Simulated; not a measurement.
**Mg: equation of state**

Aim: scale the cell of Mg up and down at fixed shape and fractional positions, and get the equilibrium volume and bulk modulus with LAPW, PAW and all-electron datasets made for the crystal.

Program: an electronic-structure code. Level of theory: DFT PBE, scalar-relativistic. These are calculated values, not measurements.

### 1 The structure to begin with

It takes space group P6_3/mmc (No. 194, hexagonal). The conventional cell has a = 3.209 Å, b = 3.209 Å, c = 5.210 Å, α = 90.00°, β = 90.00°, γ = 120.00°. Around Mg (site symmetry -6m2) lie 12 Mg at 3.20 to 3.21 Å.

As a file:

```
Mg
1.0
     3.20927    0.00000    0.00000
    -1.60464    2.77931    0.00000
     0.00000    0.00000    5.21033
Mg
2
Direct
  0.33333 0.66667 0.25000
  0.66667 0.33333 0.75000
```

The structure is an experimental refinement, used without relaxation.

Atoms are numbered in the order of the input: Mg1, Mg2.

### 2 Volume × 0.9405, LAPW

The input, input.yaml:

```yaml
crystal:
  lattice:
    - [3.1443151174, 0.0, 0.0]
    - [-1.5721575586, 2.7230567692, 0.0]
    - [0.0, 0.0, 5.1048716881]
  atoms:
    - { symbol: Mg, position: [0.3333333333, 0.6666666667, 0.25] }
    - { symbol: Mg, position: [0.6666666667, 0.3333333333, 0.75] }
kpoints:
  mp_grid: { grid: [12, 12, 7] }
scf:
  occupations: { method: fermi_dirac, width: 0.08 }
hamiltonian:
  xc: pbe
  pseudopotentials: { kind: all_electron, lapw: { basis_error: 0.0005 } }
output:
  forces: true
  stress: true
  eigenvalues: true
```

### 3 Volume × 0.9405, PAW

Edit input.yaml of step 2 so:

```diff
@@ -14,3 +14,3 @@
   xc: pbe
-  pseudopotentials: { kind: all_electron, lapw: { basis_error: 0.0005 } }
+  pseudopotentials: { kind: paw }
 output:
@@ -19 +19,2 @@
   eigenvalues: true
+  efg: { contact_densities: true }
```

### 4 Volume × 0.9405, crystal datasets

Edit input.yaml of step 3 so:

```diff
@@ -14,3 +14,3 @@
   xc: pbe
-  pseudopotentials: { kind: paw }
+  pseudopotentials: { kind: all_electron, datasets: crystal }
 output:
```

### 5 Volume × 0.98, LAPW

The input, input.yaml:

```yaml
crystal:
  lattice:
    - [3.1877321484, 0.0, 0.0]
    - [-1.5938660741, 2.760657021, 0.0]
    - [0.0, 0.0, 5.1753602886]
  atoms:
    - { symbol: Mg, position: [0.3333333333, 0.6666666667, 0.25] }
    - { symbol: Mg, position: [0.6666666667, 0.3333333333, 0.75] }
kpoints:
  mp_grid: { grid: [12, 12, 7] }
scf:
  occupations: { method: fermi_dirac, width: 0.08 }
hamiltonian:
  xc: pbe
  pseudopotentials: { kind: all_electron, lapw: { basis_error: 0.0005 } }
output:
  forces: true
  stress: true
  eigenvalues: true
```

### 6 Volume × 0.98, PAW

Edit input.yaml of step 5 so:

```diff
@@ -14,3 +14,3 @@
   xc: pbe
-  pseudopotentials: { kind: all_electron, lapw: { basis_error: 0.0005 } }
+  pseudopotentials: { kind: paw }
 output:
@@ -19 +19,2 @@
   eigenvalues: true
+  efg: { contact_densities: true }
```

### 7 Volume × 1.02, LAPW

The input, input.yaml:

```yaml
crystal:
  lattice:
    - [3.2305256058, 0.0, 0.0]
    - [-1.6152628028, 2.7977172422, 0.0]
    - [0.0, 0.0, 5.2448365023]
  atoms:
    - { symbol: Mg, position: [0.3333333333, 0.6666666667, 0.25] }
    - { symbol: Mg, position: [0.6666666667, 0.3333333333, 0.75] }
kpoints:
  mp_grid: { grid: [12, 12, 7] }
scf:
  occupations: { method: fermi_dirac, width: 0.08 }
hamiltonian:
  xc: pbe
  pseudopotentials: { kind: all_electron, lapw: { basis_error: 0.0005 } }
output:
  forces: true
  stress: true
  eigenvalues: true
```

### 8 Volume × 1.02, PAW

Edit input.yaml of step 7 so:

```diff
@@ -14,3 +14,3 @@
   xc: pbe
-  pseudopotentials: { kind: all_electron, lapw: { basis_error: 0.0005 } }
+  pseudopotentials: { kind: paw }
 output:
@@ -19 +19,2 @@
   eigenvalues: true
+  efg: { contact_densities: true }
```

### 9 Volume × 1.06, LAPW

The input, input.yaml:

```yaml
crystal:
  lattice:
    - [3.2722144052, 0.0, 0.0]
    - [-1.6361072025, 2.8338208015, 0.0]
    - [0.0, 0.0, 5.312519277]
  atoms:
    - { symbol: Mg, position: [0.3333333333, 0.6666666667, 0.25] }
    - { symbol: Mg, position: [0.6666666667, 0.3333333333, 0.75] }
kpoints:
  mp_grid: { grid: [12, 12, 7] }
scf:
  occupations: { method: fermi_dirac, width: 0.08 }
hamiltonian:
  xc: pbe
  pseudopotentials: { kind: all_electron, lapw: { basis_error: 0.0005 } }
output:
  forces: true
  stress: true
  eigenvalues: true
```

### 10 Volume × 1.06, PAW

Edit input.yaml of step 9 so:

```diff
@@ -14,3 +14,3 @@
   xc: pbe
-  pseudopotentials: { kind: all_electron, lapw: { basis_error: 0.0005 } }
+  pseudopotentials: { kind: paw }
 output:
@@ -19 +19,2 @@
   eigenvalues: true
+  efg: { contact_densities: true }
```

### 11 Volume × 1.06, crystal datasets

Edit input.yaml of step 10 so:

```diff
@@ -14,3 +14,3 @@
   xc: pbe
-  pseudopotentials: { kind: paw }
+  pseudopotentials: { kind: all_electron, datasets: crystal }
 output:
```

(Steps that only read results are left out.)

Q: Predict the outcome of this session. Wanted: equilibrium volume; bulk modulus (for each run or level that gives them).

As calculated:

| quantity | value |
| --- | --- |
| equilibrium volume (LAPW) | 22.929 Å³/atom |
| bulk modulus (LAPW) | 36 GPa |
| its pressure derivative (LAPW) | 4.1 |
| equilibrium volume (PAW) | 22.943 Å³/atom |
| bulk modulus (PAW) | 36 GPa |
| its pressure derivative (PAW) | 4.1 |

By LAPW, the pressure vanishes at 22.93 Å³/atom (-1.3 % from the starting cell) and the bulk modulus there is 36 GPa (Birch-Murnaghan, third order). Shape and positions are held, so a fully relaxed modulus can be lower. A measured bulk modulus of Mg is 32.5 GPa (300 K; powder; quoted in “Thermoelastic equation of state and melting of Mg metal at high pressure and high temperature”, 2019, arxiv:1909.00645); the calculated 36 GPa misses it by +10.8 %. The calculation is for a static lattice at 0 K; heat and zero-point motion mostly soften a crystal. PAW's volume lies +0.06 % and its modulus less than 0.1 % from LAPW's. No thermal or zero-point expansion is included.

**Sources of the measured values.**

Magnesium, hexagonal close-packed (P6₃/mmc)

Q: What is the spacing of the hexagonal planes?
A: STEM fringes in the Mg layers of a Mg/Co multilayer give c/2 = 0.26 ± 0.01 nm, matching bulk Mg [3]. This agrees with the hexagonal close-packed structure but is too coarse to test a computed c.

Q: How stiff is it?
A: Nanoindentation of a diamond-polished polycrystal gives a Young modulus of 38 ± 2 GPa [2], below the usual 45 GPa or so.

Q: How well does it conduct?
A: At room temperature, a film on glass has a resistivity of 5.69 ± 0.06 μΩ cm, above the usual 4.4 μΩ cm or so, probably because of surface oxide or impurities [1]. Phonons and defects supply all of this, so a static, perfect crystal would show none.

Q: What do core-level spectra show?
A: XPS of an argon-sputtered film puts Mg 2p at 48.7 eV [6], a doubtful value about 1 eV below the usual one. In ball-milled Mg(B₃H₈)₂–MgH₂, a small, broad X-ray absorption peak near 1300 eV is assigned to metallic Mg at the surface [5].

Q: How does its deposition compare with sodium's?
A: In tetrahydrofuran, cyclic voltammetry places Mg deposition 0.57 V above that of Na [4], which is not a difference of standard potentials.

Sources

[1] "The highly tunable Mg-Ni-H switchable mirror system" (2005, arXiv:cond-mat/0503147)
[2] "Enhancing Magnesium Bioactivity for Biomedical Applications: Effects of Laser Texturing and Sandblasting on Surface Properties" (2024, doi:10.3390/ma17204978)
[3] "Investigation of the thermal stability of Mg/Co periodic multilayers for EUV applications" (2011, arXiv:1112.1292)
[4] "Magnesium-Sodium Hybrid Battery With High Voltage, Capacity and Cyclability" (2018, doi:10.3389/fchem.2018.00611)
[5] "Thermal Conversion of Unsolvated Mg(B3H8)2 to BH4– in the Presence of MgH2" (2021, doi:10.1021/acsaem.1c00159)
[6] "Destabilized Passivation Layer on Magnesium-Based Intermetallics as Potential Anode Active Materials for Magnesium Ion Batteries" (2019, doi:10.3389/fchem.2019.00007)

“Thermoelastic equation of state and melting of Mg metal at high pressure and high temperature”, 2019, arxiv:1909.00645 quotes, for a powder of Mg at 300 K: bulk modulus 32.5 ± 0.4 GPa.

Run times: 13 timed runs behind this (inputs of 2 atoms) took 1.2 to 9.3 s of wall time each (median 2.1 s), on one thread of Intel Xeon 6975P-C (Granite Rapids), where recorded. Some hosts were shared with other jobs. The program was a development build.
